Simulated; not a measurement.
# Sn: LDA, GGA and meta-GGA on one cell, part 2 of 2

Aim: hold the geometry of Sn and change the functional (LDA, PBEsol, r²SCAN), with LAPW and PAW, to see how pressure and electronic structure move. Some runs scale the volume too.

Several functionals; a Materials Project cell.

## 7. PBEsol, PAW

input.yaml

```yaml
crystal:
  lattice:
    - [-2.029189411, 2.029189411, 1.6607599896]
    - [2.029189411, -2.029189411, 1.6607599896]
    - [2.029189411, 2.029189411, -1.6607599896]
  atoms:
    - { symbol: Sn, position: [0.0, 0.0, 0.0] }
kpoints:
  mp_grid: { grid: [16, 16, 16] }
  band_path:
    path:
      - [0.0, 0.0, 0.0]
      - [0.0, 0.0, 0.5]
      - [-0.5, 0.5, 0.5]
      - [0.0, 0.0, 0.0]
      - [0.4174590337, 0.4174590337, -0.4174590337]
      - [-0.4174590337, 0.5825409663, 0.4174590337]
      - [-0.5, 0.5, 0.5]
      - [0.0, 0.0, 0.5]
      - [0.25, 0.25, 0.25]
    npoints: 5
scf:
  occupations: { method: fermi_dirac, width: 0.05 }
hamiltonian:
  xc: pbesol
  pseudopotentials: { kind: paw }
output:
  forces: true
  stress: true
  eigenvalues: true
  efg: { contact_densities: true }
```

Started as:

```
$ dft run input.yaml --threads 1 --pin off --max-ram 2048MiB --backend cpu --events-out ev --progress --plain --runs-dir out
```

The program printed (excerpt; [...] marks lines left out):

```text
Sn: output.efg is read without spin–orbit coupling, which moves field gradients at and beside such atoms by some per cent and up to a factor of two; PAW files take it under magnetization.noncollinear and magnetization.spin_orbit
[...]
Pseudopotentials: kind: paw
Pseudopotential: Sn, paw, valence charge 14, recommended cutoff 420 eV (normal)
Functional definition: PBEsol
[...]
Crystal: 1 atoms, lattice volume = 27.353 Å³
Basis set: ecut = 420 eV, 545 PW (Γ), exchange–correlation on 48×48×48 points (8 copies of the dense FFT grid, shifted against one another)
Bands: 11, of which v1, the nominal top of the filled ones, is band 7 counted from 1 (6 counted from 0)
Symmetry: 16 space group operations
Space group: I4/mmm (ITA 139), of the structure as read, at distance tolerance 3.0e-5 Å
k-points: 349 of 4096
[...]
NSCF: frozen V_eff on 41 k-points
SCF converged after 6 iterations
Free energy (F): -5949.753566 eV
[...]
E sigma→0 (E₀):  -5949.751325 eV
Entropy (-TS):   -0.004483 eV (-4.483 meV/atom)
Fermi energy:    10.584301 eV
[...]
--- Forces (eV/Å), atoms counted from 1 ---
  atom   1  Sn     0.00000000     0.00000000     0.00000000
[...]
--- Stress (GPa, compression-positive) ---
       -2.029588       0.000000       0.000000
        0.000000      -2.029588      -0.000000
       -0.000000       0.000000      -1.395614
  P = ⅓ Tr σ = -1.8183 GPa (-18.183 kbar)
--- PAW observables at the nuclei: V_zz in 10²¹ V/m², potentials from the cell's mean, atoms counted from 1 ---
  atom   1  Sn V_zz =    +1.051517   η = 0.0000   by run symmetry: allowed
            electrostatic potential = -8174.236244 V   contact ρ = 1234649.511109 e/Å³
--- Band table (eV; the first three rows and the last of 349) ---
  k-point 0: bands = ["-10.8970", "-10.8196", "-10.8196", "-10.8168", "-10.7034", "-0.4786", "17.3268", "17.3268", "19.8837", "20.8298", "21.9402"]
[...]
```

Wall time 4.3 s (1 thread, shared host).

Result: pressure -1.82 GPa; no gap; Vzz Sn 1.05 (η = 0.00) (10²¹ V/m²).

## 8. PBEsol, LAPW, volume × 1.04

input.yaml

```yaml
crystal:
  lattice:
    - [-2.0558923339, 2.0558923339, 1.682614601]
    - [2.0558923339, -2.0558923339, 1.682614601]
    - [2.0558923339, 2.0558923339, -1.682614601]
  atoms:
    - { symbol: Sn, position: [0.0, 0.0, 0.0] }
kpoints:
  mp_grid: { grid: [16, 16, 16] }
scf:
  occupations: { method: fermi_dirac, width: 0.05 }
hamiltonian:
  xc: pbesol
  pseudopotentials: { kind: all_electron, lapw: { basis_error: 0.001 } }
output:
  forces: true
  stress: true
  eigenvalues: true
```

Started as:

```
$ dft run input.yaml --threads 1 --pin off --max-ram 2048MiB --backend cpu --events-out ev --progress --plain --runs-dir out
```

The program printed (excerpt; [...] marks lines left out):

```text
LAPW: plane waves up to 6.495 Å⁻¹, error target 1.0e-3 eV per atom; small_component_spin mean_spin; Sn in spheres of 1.680 Å, 22 of its electrons in bands, Dirac shells []
[...]
[... 3 set-up lines as earlier in the session ...]
[...]
Crystal: 1 atoms, lattice volume = 28.448 Å³
Basis set: ecut = 160.70057134706678 eV, 127 PW (Γ), exchange–correlation at level 2
Bands: 15, of which v1, the nominal top of the filled ones, is band 11 counted from 1 (10 counted from 0)
[... 1 set-up line as earlier in the session ...]
Space group: I4/mmm (ITA 139), of the structure as read, at distance tolerance 3.1e-5 Å
k-points: 349 of 4096
[...]
SCF iter   1: F=—  HF=-168014.998256 eV  |F-HF|=—  |Δ(HF+E_count)|=         —  Δρ=4.78e-3  dr2=4.45e-3  ethr=1.99e-5  ⟨swp⟩=3.8  Hψ=38372  notcnv=0
[...]
SCF iter   7: F=-168014.982984 eV  HF=-168014.982984 eV  |F-HF|=1.37e-9  |Δ(HF+E_count)|=   6.75e-8  Δρ=9.27e-6  dr2=3.47e-8  ethr=1.86e-9  ⟨swp⟩=2.0  Hψ=15045  notcnv=0
[...]
SCF converged after 7 iterations
Free energy (F): -168014.982984 eV
[...]
E sigma→0 (E₀):  -168014.980625 eV
Entropy (-TS):   -0.004717 eV (-4.717 meV/atom)
Fermi energy:    12.822709 eV
[...]
--- Forces (eV/Å), atoms counted from 1 ---
  atom   1  Sn    -0.00000000     0.00000000     0.00000000
[...]
--- Stress (GPa, compression-positive) ---
       -3.600464       0.000000       0.000000
        0.000000      -3.600464       0.000000
        0.000000       0.000000      -3.240041
  P = ⅓ Tr σ = -3.4803 GPa (-34.803 kbar)
--- Band table (eV; the first three rows and the last of 349) ---
  k-point 0: bands = ["-116.3866", "-72.2195", "-72.2153", "-72.2153", "-8.6298", "-8.5607", "-8.5607", "-8.5576", "-8.4591", "2.0409", "19.3126", "19.3126", "21.6900", "22.8662", "23.9085"]
[...]
```

Wall time 13 s (1 thread, shared host).

This run gives: pressure -3.48 GPa; no gap.

## 9. PBEsol, PAW, volume × 1.04

Changes to input.yaml since step 8:

```diff
@@ -13,3 +13,3 @@
   xc: pbesol
-  pseudopotentials: { kind: all_electron, lapw: { basis_error: 0.001 } }
+  pseudopotentials: { kind: paw }
 output:
@@ -18 +18,2 @@
   eigenvalues: true
+  efg: { contact_densities: true }
```

Started as:

```
$ dft run input.yaml --threads 1 --pin off --max-ram 2048MiB --backend cpu --events-out ev --progress --plain --runs-dir out
```

The program printed (excerpt; [...] marks lines left out):

```text
Sn: output.efg is read without spin–orbit coupling, which moves field gradients at and beside such atoms by some per cent and up to a factor of two; PAW files take it under magnetization.noncollinear and magnetization.spin_orbit
[...]
[... 3 set-up lines as earlier in the session ...]
[...]
Crystal: 1 atoms, lattice volume = 28.448 Å³
Basis set: ecut = 420 eV, 569 PW (Γ), exchange–correlation on 48×48×48 points (8 copies of the dense FFT grid, shifted against one another)
Bands: 11, of which v1, the nominal top of the filled ones, is band 7 counted from 1 (6 counted from 0)
[... 2 set-up lines as earlier in the session ...]
k-points: 349 of 4096
[...]
SCF converged after 7 iterations
Free energy (F): -5949.735249 eV
[...]
E sigma→0 (E₀):  -5949.732890 eV
Entropy (-TS):   -0.004717 eV (-4.717 meV/atom)
Fermi energy:    10.014939 eV
[...]
--- Forces (eV/Å), atoms counted from 1 ---
  atom   1  Sn    -0.00000000     0.00000000     0.00000000
[...]
--- Stress (GPa, compression-positive) ---
       -3.601243       0.000000       0.000000
        0.000000      -3.601243      -0.000000
        0.000000       0.000000      -3.238963
  P = ⅓ Tr σ = -3.4805 GPa (-34.805 kbar)
--- PAW observables at the nuclei: V_zz in 10²¹ V/m², potentials from the cell's mean, atoms counted from 1 ---
  atom   1  Sn V_zz =    +0.822846   η = 0.0000   by run symmetry: allowed
            electrostatic potential = -8173.544104 V   contact ρ = 1234651.683869 e/Å³
--- Band table (eV; the first three rows and the last of 349) ---
  k-point 0: bands = ["-11.4402", "-11.3717", "-11.3717", "-11.3687", "-11.2695", "-0.7671", "16.5056", "16.5056", "18.8820", "20.0590", "21.1013"]
[...]
```

It took 3.8 s on 1 thread, shared host.

Read from it: pressure -3.48 GPa; no gap; Vzz Sn 0.82 (η = 0.00) (10²¹ V/m²).

## 10. r²SCAN, LAPW

input.yaml

```yaml
crystal:
  lattice:
    - [-2.029189411, 2.029189411, 1.6607599896]
    - [2.029189411, -2.029189411, 1.6607599896]
    - [2.029189411, 2.029189411, -1.6607599896]
  atoms:
    - { symbol: Sn, position: [0.0, 0.0, 0.0] }
kpoints:
  mp_grid: { grid: [16, 16, 16] }
  band_path:
    path:
      - [0.0, 0.0, 0.0]
      - [0.0, 0.0, 0.5]
      - [-0.5, 0.5, 0.5]
      - [0.0, 0.0, 0.0]
      - [0.4174590337, 0.4174590337, -0.4174590337]
      - [-0.4174590337, 0.5825409663, 0.4174590337]
      - [-0.5, 0.5, 0.5]
      - [0.0, 0.0, 0.5]
      - [0.25, 0.25, 0.25]
    npoints: 5
scf:
  occupations: { method: fermi_dirac, width: 0.05 }
hamiltonian:
  xc: r2scan
  pseudopotentials: { kind: all_electron, lapw: { basis_error: 0.001 } }
output:
  forces: true
  stress: true
  eigenvalues: true
```

Started as:

```
$ dft run input.yaml --threads 1 --pin off --max-ram 2048MiB --backend cpu --events-out ev --progress --plain --runs-dir out
```

The program printed (excerpt; [...] marks lines left out):

```text
LAPW: plane waves up to 6.607 Å⁻¹, error target 1.0e-3 eV per atom; small_component_spin mean_spin; Sn in spheres of 1.658 Å, 22 of its electrons in bands, Dirac shells []
[...]
[... 2 set-up lines as earlier in the session ...]
Functional definition: r2SCAN
[...]
Crystal: 1 atoms, lattice volume = 27.353 Å³
Basis set: ecut = 166.32395022442665 eV, 127 PW (Γ), exchange–correlation at level 3
Bands: 15, of which v1, the nominal top of the filled ones, is band 11 counted from 1 (10 counted from 0)
[... 2 set-up lines as earlier in the session ...]
k-points: 349 of 4096
[...]
SCF iter   1: F=—  HF=-168112.588512 eV  |F-HF|=—  |Δ(HF+E_count)|=         —  Δρ=4.81e-3  dr2=4.35e-3  dr2_τ=2.13e-3  ethr=1.96e-5  ⟨swp⟩=3.9  Hψ=38656  notcnv=0
[...]
SCF iter   8: F=-168112.603625 eV  HF=-168112.603625 eV  |F-HF|=8.21e-9  |Δ(HF+E_count)|=   6.98e-8  Δρ=6.00e-6  dr2=9.62e-9  dr2_τ=1.24e-9  ethr=8.23e-10  ⟨swp⟩=3.0  Hψ=15721  notcnv=0
[...]
NSCF: frozen V_eff on 41 k-points
SCF converged after 8 iterations
Free energy (F): -168112.603625 eV
[...]
E sigma→0 (E₀):  -168112.601589 eV
Entropy (-TS):   -0.004072 eV (-4.072 meV/atom)
Fermi energy:    13.616244 eV
[...]
--- Forces (eV/Å), atoms counted from 1 ---
  atom   1  Sn    -0.00000000    -0.00000000     0.00000000
[...]
--- Stress (GPa, compression-positive) ---
       -0.306419       0.000000      -0.000000
        0.000000      -0.306419      -0.000000
       -0.000000      -0.000000      -0.344899
  P = ⅓ Tr σ = -0.3192 GPa (-3.192 kbar)
--- Band table (eV; the first three rows and the last of 349) ---
  k-point 0: bands = ["-119.4437", "-74.1954", "-74.1882", "-74.1882", "-8.7363", "-8.6533", "-8.6533", "-8.6486", "-8.5309", "1.9913", "20.7581", "20.7581", "23.5528", "24.2054", "25.9042"]
[...]
```

Wall time 18 s (1 thread, shared host).

This run gives: pressure -0.32 GPa; no gap.

## 11. r²SCAN, PAW

Changes to input.yaml since step 10:

```diff
@@ -25,3 +25,3 @@
   xc: r2scan
-  pseudopotentials: { kind: all_electron, lapw: { basis_error: 0.001 } }
+  pseudopotentials: { kind: paw }
 output:
@@ -30 +30,6 @@
   eigenvalues: true
+  efg: { contact_densities: true }
+  write_density: true
+  write_potential: true
+  elf: true
+  volumetric_format: npy
```

Started as:

```
$ dft run input.yaml --threads 1 --pin off --max-ram 2048MiB --backend cpu --events-out ev --progress --plain --runs-dir out
```

The program printed (excerpt; [...] marks lines left out):

```text
Sn: output.efg is read without spin–orbit coupling, which moves field gradients at and beside such atoms by some per cent and up to a factor of two; PAW files take it under magnetization.noncollinear and magnetization.spin_orbit
[...]
[... 1 set-up line as earlier in the session ...]
Pseudopotential: Sn, paw, valence charge 14, recommended cutoff 500 eV (meta_gga)
[... 1 set-up line as earlier in the session ...]
[...]
Crystal: 1 atoms, lattice volume = 27.353 Å³
Basis set: ecut = 500 eV, 695 PW (Γ), exchange–correlation on 100×100×100 points (64 copies of the dense FFT grid, shifted against one another)
Bands: 11, of which v1, the nominal top of the filled ones, is band 7 counted from 1 (6 counted from 0)
[... 2 set-up lines as earlier in the session ...]
k-points: 349 of 4096
[...]
NSCF: frozen V_eff on 41 k-points
SCF converged after 6 iterations
Free energy (F): -6038.412001 eV
[...]
E sigma→0 (E₀):  -6038.409961 eV
Entropy (-TS):   -0.004079 eV (-4.079 meV/atom)
Fermi energy:    10.692552 eV
[...]
--- Forces (eV/Å), atoms counted from 1 ---
  atom   1  Sn    -0.00000000    -0.00000000     0.00000000
[...]
--- Stress (GPa, compression-positive) ---
       -0.321341      -0.000000       0.000000
       -0.000000      -0.321341      -0.000000
        0.000000      -0.000000      -0.361918
  P = ⅓ Tr σ = -0.3349 GPa (-3.349 kbar)
--- PAW observables at the nuclei: V_zz in 10²¹ V/m², potentials from the cell's mean, atoms counted from 1 ---
  atom   1  Sn V_zz =    +1.653801   η = 0.0000   by run symmetry: allowed
            electrostatic potential = -8174.704116 V   contact ρ = 1235644.730115 e/Å³
--- Band table (eV; the first three rows and the last of 349) ---
  k-point 0: bands = ["-11.6546", "-11.5720", "-11.5720", "-11.5676", "-11.4489", "-0.9357", "17.8345", "17.8345", "20.6276", "21.2872", "22.9826"]
[...]
```

Run time: 10 s. Hardware: 1 thread, shared host.

In short: pressure -0.33 GPa; no gap; Vzz Sn 1.65 (η = 0.00) (10²¹ V/m²).

## 12. Functionals side by side

| run | pressure (GPa) | Vzz Sn (10²¹ V/m²) | SCF cycles, all passes |
| --- | --- | --- | --- |
| LDA, LAPW | -3.12 | – | 7 |
| LDA, PAW | -3.13 | 1.09 | 6 |
| LDA, LAPW, volume × 0.96 | -1.14 | – | 7 |
| LDA, PAW, volume × 0.96 | -1.15 | 1.34 | 6 |
| PBEsol, LAPW | -1.82 | – | 7 |
| PBEsol, PAW | -1.82 | 1.05 | 6 |
| PBEsol, LAPW, volume × 1.04 | -3.48 | – | 7 |
| PBEsol, PAW, volume × 1.04 | -3.48 | 0.82 | 7 |
| r²SCAN, LAPW | -0.32 | – | 8 |
| r²SCAN, PAW | -0.33 | 1.65 | 6 |

## 13. Outcome

The summary covers parts 1 to 2.

```
                             quantity      value
                 pressure, LDA (LAPW)  -3.12 GPa
              pressure, PBEsol (LAPW)  -1.82 GPa
              pressure, r²SCAN (LAPW)  -0.32 GPa
   pressure, LDA, LAPW, volume × 0.96  -1.14 GPa
pressure, PBEsol, LAPW, volume × 1.04  -3.48 GPa
```

LAPW pressures run LDA (-3.1 GPa) < PBEsol (-1.8 GPa) < r²SCAN (-0.3 GPa); a lower pressure means a smaller equilibrium volume. A straight line through the two LDA volumes puts zero pressure near 25.63 Å³/atom. Over the pairs set side by side here (LDA, LDA, PBEsol, PBEsol, r²SCAN), PAW stays within 0.02 GPa of LAPW.
